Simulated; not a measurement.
LaNiO3

Computed with an electronic-structure code (plane waves, PAW, 420 eV cutoff): PBE+U (U_eff = 6.2 eV on Ni 3d), scalar-relativistic, collinear spin, Γ-centred 6×6×6 mesh, 0.05 eV Gaussian smearing; PAW files: the program's generated set soft_2.

```
La Ni O
1.0
     2.80003    1.61660    4.39852
    -2.80003    1.61660    4.39852
     0.00000   -3.23320    4.39852
La Ni O
2 2 6
Direct
  0.25000 0.25000 0.25000
  0.75000 0.75000 0.75000
  0.00000 0.00000 0.00000
  0.50000 0.50000 0.50000
  0.81805 0.68195 0.25000
  0.25000 0.81805 0.68195
  0.68195 0.25000 0.81805
  0.18195 0.31805 0.75000
  0.75000 0.18195 0.31805
  0.31805 0.75000 0.18195
```

The chain of runs began from a cell as deposited in COD, expanded in volume.

Magnetic state: ferromagnetic, site spin moments Ni 1.38; O -0.14 μB.

The run above is the reference. The same cell was run again with other input settings; several of them aren't fit for production, so the rows show the settings' effect and aren't properties of the material.

| keys changed | outcome | ΔE (meV/atom) | P (GPa) | gap on the mesh (eV) | cell moment (μB) | largest force component (eV/Å) | SCF iterations | rough core-seconds | new warnings |
| --- | --- | --- | --- | --- | --- | --- | --- | --- | --- |
| none (reference) | converged | 0.0 | 0.0 | metal | 2.00 | 0.003 | – | – | – |

ΔE is the energy with the smearing extrapolated to zero. It is left out where the change alters the Hamiltonian or the spin treatment. The varied runs start from atomic densities (corrected by the program's trained start where that serves), with the default search for lower states unless a row changes it, while the reference went on from a saved state, so a magnet may end in another state whatever the setting.

Q: What happens with these changes: scf.n_extra_bands: 4; basis.ecutwfc: 420 → "300 eV"?

A: outcome converged, ΔE (meV/atom) 343.2, P (GPa) -0.6, gap on the mesh (eV) metal, cell moment (μB) 2.00, largest force component (eV/Å) 0.010, SCF iterations 26, rough core-seconds 80, new warnings cutoff below recommended; given moment on shells; moment headroom below auto.

Q: What happens with these changes: scf.occupations.width: 0.05 → 0.025?

A: outcome converged, ΔE (meV/atom) 0.0, P (GPa) -0.1, gap on the mesh (eV) metal, cell moment (μB) 2.00, largest force component (eV/Å) 0.004, SCF iterations 30, rough core-seconds 400, new warnings given moment on shells.

4 further runs (cut off, refused for memory, with changed atoms or starts, or in doubt) are left out.

Of the reference: Open d and f shells can converge to several self-consistent states; this is the one that the run reached. Spin–orbit coupling, which matters for such heavy elements, is left out. Site moments are of spin, integrated over atomic spheres. The relaxed cell is 6 % larger in volume than the cell of this structure in the Crystallography Open Database (11.25 Å³/atom, 1992).
